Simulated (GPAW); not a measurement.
# HfB in GPAW: notebook

Runs on HfB. Level: PBE. Tasks: single point.

All numbers are computed with GPAW 26.7.0; they aren't measurements. Logs are shortened: lines on timing, memory, paths and dates and some standing lists are left out, and cuts for length are marked. The log counts tension as positive stress, the text compression.

## 1. The cell of the first run

The cell holds a slab with vacuum, 2 atoms: a = 3.267 Å, b = 3.267 Å, c = 15.000 Å, α = 90.00°, β = 90.00°, γ = 90.00°.

## 2. Single point, PBE (the (1 0 0) slab of HfB, cut from the database cell, not relaxed)

Input file run.py:

```python
import numpy as np
from ase import Atoms
from ase.dft.bandgap import bandgap
from ase.io import write
from gpaw import GPAW, PW

atoms = Atoms(['Hf', 'B'],
              cell=[[3.2668333291, 0, 0.0],
                    [0, 3.2668333291, 0.0],
                    [0.0, 0.0, 15.0]],
              scaled_positions=[[0.0, 0.0, 0.5],
                                [0.5, 0.5, 0.5]],
              pbc=True)
atoms.pbc = (True, True, False)

calc = GPAW(mode=PW(600),
            xc='PBE',
            kpts={'size': (8, 8, 1), 'gamma': True},
            occupations={'name': 'fermi-dirac', 'width': 0.05},
            nbands=17,
            convergence={'density': 1e-05, 'energy': 1e-05},
            maxiter=150,
            poissonsolver={'dipolelayer': 'xy'},
            txt='gpaw.txt')
atoms.calc = calc
energy = atoms.get_potential_energy()
forces = atoms.get_forces()
calc.write('gs.gpw')
write('result.traj', atoms)
print(f'Energy: {energy:.6f} eV')
print('Forces (eV/A):')
print(forces.round(4))
print('Fermi level:', round(calc.get_fermi_level(), 4), 'eV')
print(f'Gap: {bandgap(calc)[0]:.4f} eV, direct: {bandgap(calc, direct=True)[0]:.4f} eV')

v = calc.get_electrostatic_potential().mean(axis=(0, 1))
z = np.arange(len(v)) * atoms.cell[2, 2] / len(v)
ef = calc.get_fermi_level()
np.savetxt('planar.dat', np.c_[z, v], fmt='%.4f')
below, above = np.interp([1.5, atoms.cell[2, 2] - 1.5], z, v) - ef
print(f'Work functions: bottom {below:.4f} eV, top {above:.4f} eV')
print('Dipole moment:', *calc.get_dipole_moment().round(5), 'e A')
```

Potentials or basis: GPAW PAW data sets (gpaw-data 1.2.1), pw.

On the command line:

```
OMP_NUM_THREADS=1 python run.py
```

gpaw.txt:

```text
__  _  _
 | _ |_)|_||  |
 |__||  | ||/\| - 26.7.0

Input parameters:
  mode=PW(ecut=600.0),
  convergence={'density': 1e-05, 'energy': 1e-05},
  kpts=MonkhorstPack(size=(8, 8, 1), gamma=True),
  maxiter=150,
  nbands=17,
  occupations=Occupations(name='fermi-dirac', width=0.05),
  poissonsolver=PoissonSolver(dipolelayer='xy'),
  xc=XC(name='PBE')

Diagonalizing LCAO Hamiltonian
Converting LCAO to pw mode
   .-------.
  /|       |
 * |       |
 | |       |
 | |       |
 | |       |
 | |       |
 | |       |
 | |       |
 | |       |
 | |  B    |
 Hf|       |
 | |       |
 | |       |
 | |       |
 | |       |
 | |       |
 | |       |
 | .-------.
 |/       /
 *-------*

Atoms  # Å, Bohr magnetons
|   | symbol |        x |        y |        z |    initial magnetic moments |
|---|--------|----------|----------|----------|-----------------------------|
| 0 |     Hf | 0.000000 | 0.000000 | 7.500000 | ( 0.0000,  0.0000,  0.0000) |
| 1 |      B | 1.633417 | 1.633417 | 7.500000 | ( 0.0000,  0.0000,  0.0000) |

Unit cell  # Å
| periodic |        x |        y |         z |   lengths |    angles |
|----------|----------|----------|-----------|-----------|-----------|
|      yes | 3.266833 | 0.000000 |  0.000000 |  3.266833 | 90.000000 |
|      yes | 0.000000 | 3.266833 |  0.000000 |  3.266833 | 90.000000 |
|       no | 0.000000 | 0.000000 | 15.000000 | 15.000000 | 90.000000 |

Number of symmetries: 16
Symmetry operations  # r_c * U_cc + t_c -> r_c
|    | kind |            matrix            |
|----|------|------------------------------|
|  0 |  E   |  1, 0, 0,  0, 1, 0,  0, 0, 1 |
|  1 |  σ   |  1, 0, 0,  0, 1, 0,  0, 0,-1 |
|  2 |  σ   |  1, 0, 0,  0,-1, 0,  0, 0, 1 |
|  3 |  C2  |  1, 0, 0,  0,-1, 0,  0, 0,-1 |
|  4 |  σ   |  0, 1, 0,  1, 0, 0,  0, 0, 1 |
|  5 |  C2  |  0, 1, 0,  1, 0, 0,  0, 0,-1 |
|  6 |  C4  |  0, 1, 0, -1, 0, 0,  0, 0, 1 |
|  7 |  S4  |  0, 1, 0, -1, 0, 0,  0, 0,-1 |
|  8 |  C4  |  0,-1, 0,  1, 0, 0,  0, 0, 1 |
|  9 |  S4  |  0,-1, 0,  1, 0, 0,  0, 0,-1 |
| 10 |  σ   |  0,-1, 0, -1, 0, 0,  0, 0, 1 |
| 11 |  C2  |  0,-1, 0, -1, 0, 0,  0, 0,-1 |
| 12 |  σ   | -1, 0, 0,  0, 1, 0,  0, 0, 1 |
| 13 |  C2  | -1, 0, 0,  0, 1, 0,  0, 0,-1 |
| 14 |  C2  | -1, 0, 0,  0,-1, 0,  0, 0, 1 |
| 15 |  i   | -1, 0, 0,  0,-1, 0,  0, 0,-1 |

BZ-sampling:
  Number of BZ points: 64
  Number of IBZ points: 15

  Monkhorst-Pack size: [8, 8, 1]
  Monkhorst-Pack shift: [0.0625, 0.0625, 0.0]

K-points  # in reciprocal-cell coordinates
|     |                                coordinates |     weight |
|-----|--------------------------------------------|------------|
|   0 | (  0.00000000,   0.00000000,   0.00000000) | 0.01562500 |
|   1 | (  0.12500000,   0.00000000,   0.00000000) | 0.06250000 |
|   2 | (  0.12500000,   0.12500000,   0.00000000) | 0.06250000 |
|   3 | (  0.25000000,   0.00000000,   0.00000000) | 0.06250000 |
|   4 | (  0.25000000,   0.12500000,   0.00000000) | 0.12500000 |
|   5 | (  0.25000000,   0.25000000,   0.00000000) | 0.06250000 |
|   6 | (  0.37500000,   0.00000000,   0.00000000) | 0.06250000 |
|   7 | (  0.37500000,   0.12500000,   0.00000000) | 0.12500000 |
|   8 | (  0.37500000,   0.25000000,   0.00000000) | 0.12500000 |
|   9 | (  0.37500000,   0.37500000,   0.00000000) | 0.06250000 |
| ... |                                            |            |
|  14 | (  0.50000000,   0.50000000,   0.00000000) | 0.01562500 |

Plane wave coefficients: 5389
Cutoff: 600.0 eV

Spin-components: 1 (collinear spins)
Bands:           17
Projectors:      11
Spin-degeneracy: 2
Datatype:        complex128

Parallelization:
  kpt:    1
  domain: 1
  band:   1

Density:
  Valence electrons: 15.0
  Components: 1
  Grid points: [20 20 90]
  Charge: 0.0  # |e|

Potential:
  Grid points: [20 20 90]

species:
  Hf:
    name:    Hafnium
    Z:       72.0
    valence: 12
    core:    60
    charge:  0.0  # [|e|]
    compensation charges:
      type: gauss
      rc: 0.41  # [Å]
      lmax: 2
    cutoffs:
      filter: 2.36  # [Å]
      core: 4.02  # [Å]
    projectors
    | kind |    occ | energy [eV] | rcut [Å] |
    |------|--------|-------------|----------|
    |   5s |  2.000 |     -66.831 |    1.397 |
    |   6s |  2.000 |      -5.097 |    1.397 |
    |   5p |  6.000 |     -35.599 |    1.307 |
    |   6p |  0.000 |      -1.401 |    1.307 |
    |   5d |  2.000 |      -2.699 |    1.334 |
    |    d |        |      24.513 |    1.334 |

    Using partial waves for Hf as LCAO basis

  B:
    name:    Boron
    Z:       5.0
    valence: 3
    core:    2
    charge:  0.0  # [|e|]
    compensation charges:
      type: gauss
      rc: 0.20  # [Å]
      lmax: 2
    cutoffs:
      filter: 1.14  # [Å]
      core: 1.38  # [Å]
    projectors
    | kind |    occ | energy [eV] | rcut [Å] |
    |------|--------|-------------|----------|
    |   2s |  2.000 |      -9.443 |    0.635 |
    |   2p |  1.000 |      -3.606 |    0.635 |
    |    s |        |      17.768 |    0.635 |
    |    p |        |      23.605 |    0.635 |
    |    d |        |       0.000 |    0.635 |

    Using partial waves for B as LCAO basis

Reference energy: -410555.604843  # eV

eigensolver:
  PPCG
  Converge bands: occupied
  niter=2

density mixing:
  MSR1-Mixer
  Pratt-step length: 0.05
  Maximum mixing coefficient: 0.75
  Old densities: 10
  SVD Regularization: 0.005
  Good broyden scale: 1.0
  Trust region scale: 1.0
  Backstep threshold: 4.0
  History deletion threshold: 6.0
  Fourier metric: weight=20.0, sigma=0.015

occupation numbers:
  Fermi-Dirac:
    width: 0.0500  # eV

<gpaw.new.pw.poisson.DipoleLayerPWPoissonSolver object>
xc functional:
  name: PBE with 2 nearest neighbor stencil

convergence criteria:
- Maximum integral of absolute [dens]ity change: 1e-05 electrons / valence electron
- Maximum [total energy] change in last 3 cyles: 1e-05 eV / valence electron
- Maximum integral of absolute [eigenst]ate change: 4e-08 eV^2 / valence electron
maximum number of iterations: 150

SCF iterations
|iter     | |      energy | eigst |  dens |
|---------|-|-------------|-------|-------|
|iter:   1| |  -14.592271 | -0.10 |       |
|iter:   2| |  -13.957075 | -1.45 | -0.73 |
|iter:   3| |  -12.000338 | -0.49 | -0.79 |
|iter:   4| |  -11.973806 | -2.06 | -1.42 |
|iter:   5| |  -11.979121 | -2.75 | -1.80 |
|iter:   6| |  -11.980554 | -3.53 | -2.29 |
|iter:   7| |  -11.980620 | -4.49 | -2.96 |
|iter:   8| |  -11.980629c| -5.26 | -3.71 |
|iter:   9| |  -11.980629c| -5.91 | -4.37 |
|iter:  10| |  -11.980629c| -6.50 | -5.24c|
|iter:  11| |  -11.980629c| -7.06 | -5.66c|
|iter:  12| |  -11.980629c| -7.51c| -6.46c|

Converged in 12 steps
Energy contributions relative to reference atoms: (reference = -410555.604843)

Energy contributions:
  Kinetic:          12.225704
  Coulomb:         -11.107041
  Zero:             -0.482563
  External:          0.000000
  Xc:              -12.607507
  Entropy:          -0.018443
  Spinorbit:         0.000000
  ----------------------------
  Free energy:     -11.989850
  Extrapolated:    -11.980629

dipole moment: (-11.848743, -11.848743, -0.000063)  # |e|*Ang

Fermi level: -1.730
Eigenvalues  # (at kpt = [0.000, 0.000, 0.000])
| band index |      eig [eV] | occ [0-2] |
|------------|---------------|-----------|
|          0 |       -63.038 |     2.000 |
|          1 |       -32.426 |     2.000 |
|          2 |       -31.508 |     2.000 |
|          3 |       -31.508 |     2.000 |
|          4 |        -9.300 |     2.000 |
|          5 |        -2.464 |     2.000 |
|          6 |        -1.821 |     1.724 |
|          7 |        -1.206 |     0.000 |
|          8 |         1.689 |     0.000 |
|          9 |         1.689 |     0.000 |
|         10 |         1.947 |     0.000 |
|         11 |         1.947 |     0.000 |
|         12 |         2.209 |     0.000 |
|         13 |         2.310 |     0.000 |
|         14 |         2.774 |     0.000 |
|        ... |               |           |
|         16 |         4.743 |     0.000 |

No gap
No difference between direct/indirect transitions
vacuum-level: 2.482  # V
Workfunctions: 4.211, 4.211 eV (top, bottom)

Forces  # eV/Ang
|        x |       y |       z |
|----------|---------|---------|
| -0.00000 | 0.00000 | 0.00000 |  # Hf   0
| -0.00000 | 0.00000 | 0.00000 |  # B    1

# Writing to gs.gpw (mode='')
```

stdout:

```text
Energy: -11.980629 eV
Forces (eV/A):
[[-0.  0.  0.]
 [-0.  0.  0.]]
Fermi level: -1.7296 eV
Gap: 0.0000 eV, direct: 0.0000 eV
Work functions: bottom 4.2115 eV, top 4.2115 eV
Dipole moment: -11.84874 -11.84874 -6e-05 e A
```

Run time: 47 s. Hardware: 1 thread of Intel Xeon at 2.50GHz (Skylake/Cascade Lake), shared host; peak memory 0.22 GiB.

What came out:

```
Free energy                     : -11.9899 eV
Band gap on the k mesh          : none (metal or under the smearing width)
Dipole across the slab          : 0.00 e·Å
Work function of the upper face : 4.21 eV
Work function of the lower face : 4.21 eV
```

Levels at points of the mesh, in eV from the Fermi level:
```csv
k point,band 5,band 6,band 7,band 8,band 9,band 10,band 11,band 12
"(0.00, 0.00, 0.00)",-7.57,-0.73,-0.09,0.52,3.42,3.42,3.68,3.68
"(0.50, 0.00, 0.00)",-4.03,-3.72,-1.43,-0.92,1.76,4.16,4.29,6.19
"(0.50, 0.50, 0.00)",-5.65,0.48,0.48,1.08,1.08,2.34,2.65,6.99
```

Spin-orbit coupling is left out, which matters for the levels of Hf.

## 3. Single point, PBE (the (1 0 0) slab of HfB, cut from the database cell, not relaxed)

run.py: that of step 2 with these lines changed.

```diff
@@ -6,8 +6,10 @@
 
-atoms = Atoms(['Hf', 'B'],
+atoms = Atoms(['Hf', 'B', 'Hf', 'B'],
               cell=[[3.2668333291, 0, 0.0],
                     [0, 3.2668333291, 0.0],
-                    [0.0, 0.0, 15.0]],
-              scaled_positions=[[0.0, 0.0, 0.5],
-                                [0.5, 0.5, 0.5]],
+                    [0.0, 0.0, 17.31]],
+              scaled_positions=[[0.0, 0.0, 0.4332755633],
+                                [0.5, 0.5, 0.4332755633],
+                                [0.5, 0.5, 0.5667244367],
+                                [0.0, 0.0, 0.5667244367]],
               pbc=True)
@@ -19,3 +21,3 @@
             occupations={'name': 'fermi-dirac', 'width': 0.05},
-            nbands=17,
+            nbands=30,
             convergence={'density': 1e-05, 'energy': 1e-05},
```

Potentials or basis: GPAW PAW data sets (gpaw-data 1.2.1), pw.

On the command line:

```
OMP_NUM_THREADS=1 python run.py
```

gpaw.txt:

```text
__  _  _
 | _ |_)|_||  |
 |__||  | ||/\| - 26.7.0

Input parameters:
  mode=PW(ecut=600.0),
  convergence={'density': 1e-05, 'energy': 1e-05},
  kpts=MonkhorstPack(size=(8, 8, 1), gamma=True),
  maxiter=150,
  nbands=30,
  occupations=Occupations(name='fermi-dirac', width=0.05),
  poissonsolver=PoissonSolver(dipolelayer='xy'),
  xc=XC(name='PBE')

Diagonalizing LCAO Hamiltonian
Converting LCAO to pw mode
   .-------.
  /|       |
 * |       |
 | |       |
 | |       |
 | |       |
 | |       |
 | |       |
 | |       |
 | |       |
 | |  Hf   |
 B |       |
 | |       |
 | |  B    |
 Hf|       |
 | |       |
 | |       |
 | |       |
 | |       |
 | |       |
 | |       |
 | .-------.
 |/       /
 *-------*

Atoms  # Å, Bohr magnetons
|   | symbol |        x |        y |        z |    initial magnetic moments |
|---|--------|----------|----------|----------|-----------------------------|
| 0 |     Hf | 0.000000 | 0.000000 | 7.500000 | ( 0.0000,  0.0000,  0.0000) |
| 1 |      B | 1.633417 | 1.633417 | 7.500000 | ( 0.0000,  0.0000,  0.0000) |
| 2 |     Hf | 1.633417 | 1.633417 | 9.810000 | ( 0.0000,  0.0000,  0.0000) |
| 3 |      B | 0.000000 | 0.000000 | 9.810000 | ( 0.0000,  0.0000,  0.0000) |

Unit cell  # Å
| periodic |        x |        y |         z |   lengths |    angles |
|----------|----------|----------|-----------|-----------|-----------|
|      yes | 3.266833 | 0.000000 |  0.000000 |  3.266833 | 90.000000 |
|      yes | 0.000000 | 3.266833 |  0.000000 |  3.266833 | 90.000000 |
|       no | 0.000000 | 0.000000 | 17.310000 | 17.310000 | 90.000000 |

Number of symmetries: 8
Symmetry operations  # r_c * U_cc + t_c -> r_c
|   | kind |            matrix            |
|---|------|------------------------------|
| 0 |  E   |  1, 0, 0,  0, 1, 0,  0, 0, 1 |
| 1 |  σ   |  1, 0, 0,  0,-1, 0,  0, 0, 1 |
| 2 |  σ   |  0, 1, 0,  1, 0, 0,  0, 0, 1 |
| 3 |  C4  |  0, 1, 0, -1, 0, 0,  0, 0, 1 |
| 4 |  C4  |  0,-1, 0,  1, 0, 0,  0, 0, 1 |
| 5 |  σ   |  0,-1, 0, -1, 0, 0,  0, 0, 1 |
| 6 |  σ   | -1, 0, 0,  0, 1, 0,  0, 0, 1 |
| 7 |  C2  | -1, 0, 0,  0,-1, 0,  0, 0, 1 |

BZ-sampling:
  Number of BZ points: 64
  Number of IBZ points: 15

  Monkhorst-Pack size: [8, 8, 1]
  Monkhorst-Pack shift: [0.0625, 0.0625, 0.0]

[... 56 lines left out ...]
    |   5s |  2.000 |     -66.831 |    1.397 |
    |   6s |  2.000 |      -5.097 |    1.397 |
    |   5p |  6.000 |     -35.599 |    1.307 |
    |   6p |  0.000 |      -1.401 |    1.307 |
    |   5d |  2.000 |      -2.699 |    1.334 |
    |    d |        |      24.513 |    1.334 |

    Using partial waves for Hf as LCAO basis

  B:
    name:    Boron
    Z:       5.0
    valence: 3
    core:    2
    charge:  0.0  # [|e|]
    compensation charges:
      type: gauss
      rc: 0.20  # [Å]
      lmax: 2
    cutoffs:
      filter: 1.14  # [Å]
      core: 1.38  # [Å]
    projectors
    | kind |    occ | energy [eV] | rcut [Å] |
    |------|--------|-------------|----------|
    |   2s |  2.000 |      -9.443 |    0.635 |
    |   2p |  1.000 |      -3.606 |    0.635 |
    |    s |        |      17.768 |    0.635 |
    |    p |        |      23.605 |    0.635 |
    |    d |        |       0.000 |    0.635 |

    Using partial waves for B as LCAO basis

Reference energy: -821111.209685  # eV

eigensolver:
  PPCG
  Converge bands: occupied
  niter=2

density mixing:
  MSR1-Mixer
  Pratt-step length: 0.05
  Maximum mixing coefficient: 0.75
  Old densities: 10
  SVD Regularization: 0.005
  Good broyden scale: 1.0
  Trust region scale: 1.0
  Backstep threshold: 4.0
  History deletion threshold: 6.0
  Fourier metric: weight=20.0, sigma=0.015

occupation numbers:
  Fermi-Dirac:
    width: 0.0500  # eV

<gpaw.new.pw.poisson.DipoleLayerPWPoissonSolver object>
xc functional:
  name: PBE with 2 nearest neighbor stencil

convergence criteria:
- Maximum integral of absolute [dens]ity change: 1e-05 electrons / valence electron
- Maximum [total energy] change in last 3 cyles: 1e-05 eV / valence electron
- Maximum integral of absolute [eigenst]ate change: 4e-08 eV^2 / valence electron
maximum number of iterations: 150

SCF iterations
|iter     | |      energy | eigst |  dens |
|---------|-|-------------|-------|-------|
|iter:   1| |  -30.777153 | +0.00 |       |
|iter:   2| |  -29.809434 | -1.58 | -0.85 |
|iter:   3| |  -27.012382 | -0.34 | -0.90 |
|iter:   4| |  -27.034806 | -2.18 | -1.62 |
|iter:   5| |  -27.046046 | -2.62 | -1.93 |
|iter:   6| |  -27.045257 | -3.22 | -2.26 |
|iter:   7| |  -27.045401 | -4.39 | -2.91 |
|iter:   8| |  -27.045400c| -5.34 | -3.76 |
|iter:   9| |  -27.045401c| -6.04 | -4.25 |
|iter:  10| |  -27.045401c| -6.72 | -4.90 |
|iter:  11| |  -27.045401c| -7.33 | -4.46 |
|iter:  12| |  -27.045401c| -7.76c| -5.43c|

Converged in 12 steps
Energy contributions relative to reference atoms: (reference = -821111.209685)

Energy contributions:
  Kinetic:          46.767785
  Coulomb:         -41.588939
  Zero:             -0.932210
  External:          0.000000
  Xc:              -31.276694
  Entropy:          -0.030686
  Spinorbit:         0.000000
  ----------------------------
  Free energy:     -27.060744
  Extrapolated:    -27.045401

dipole moment: (-16.863596, -16.863596, -0.000145)  # |e|*Ang

Fermi level: -0.172
Eigenvalues  # (at kpt = [0.000, 0.000, 0.000])
| band index |      eig [eV] | occ [0-2] |
|------------|---------------|-----------|
|          0 |       -60.762 |     2.000 |
|        ... |               |           |
|          5 |       -29.539 |     2.000 |
|          6 |       -29.417 |     2.000 |
|          7 |       -29.417 |     2.000 |
|          8 |        -8.884 |     2.000 |
|          9 |        -7.229 |     2.000 |
|         10 |        -1.333 |     2.000 |
[... 8 lines left out ...]
|         19 |         3.802 |     0.000 |
|         20 |         3.978 |     0.000 |
|        ... |               |           |
|         29 |         8.554 |     0.000 |

No gap
No difference between direct/indirect transitions
vacuum-level: 4.180  # V
Workfunctions: 4.352, 4.352 eV (top, bottom)

Forces  # eV/Ang
|       x |       y |        z |
|---------|---------|----------|
| 0.00000 | 0.00000 | -0.69882 |  # Hf   0
| 0.00000 | 0.00000 | -0.75328 |  # B    1
| 0.00000 | 0.00000 |  0.69882 |  # Hf   2
| 0.00000 | 0.00000 |  0.75328 |  # B    3

# Writing to gs.gpw (mode='')
```

planar.dat:

```text
0.0000 4.1797
0.0883 4.1797
0.1766 4.1797
0.2649 4.1797
0.3533 4.1797
0.4416 4.1797
[... 188 lines left out ...]
17.1334 4.1797
17.2217 4.1797
```

It took 90 s on 1 thread of Intel Xeon at 2.50GHz (Skylake/Cascade Lake), shared host; peak memory 0.26 GiB.

What came out:

```yaml
Free_energy: -27.0607 eV
Largest_force: 0.753 eV/Å
Band_gap_on_the_k_mesh: none (metal or under the smearing width)
Dipole_across_the_slab: 0.00 e·Å
Work_function_of_the_upper_face: 4.35 eV
Work_function_of_the_lower_face: 4.35 eV
```

Forces in eV/Å, atoms in the order of the input:
```
Hf   0.000  0.000 -0.699
B    0.000  0.000 -0.753
Hf   0.000  0.000  0.699
B    0.000  0.000  0.753
```

Levels at points of the mesh, in eV from the Fermi level:
```
           k point  band 11  band 12  band 13  band 14  band 15  band 16  band 17  band 18  band 19  band 20
(0.00, 0.00, 0.00)    -1.16    -1.06    -0.86     0.72     1.56     1.58     1.58     2.97     2.97     3.97
(0.50, 0.00, 0.00)    -3.66    -3.66    -1.33    -1.33    -1.23    -1.23     3.06     3.06     4.81     4.81
(0.50, 0.50, 0.00)    -1.53    -1.53     0.45     0.45     0.68     0.68     1.09     1.09     4.93     4.93
```

Spin-orbit coupling is left out, which matters for the levels of Hf.
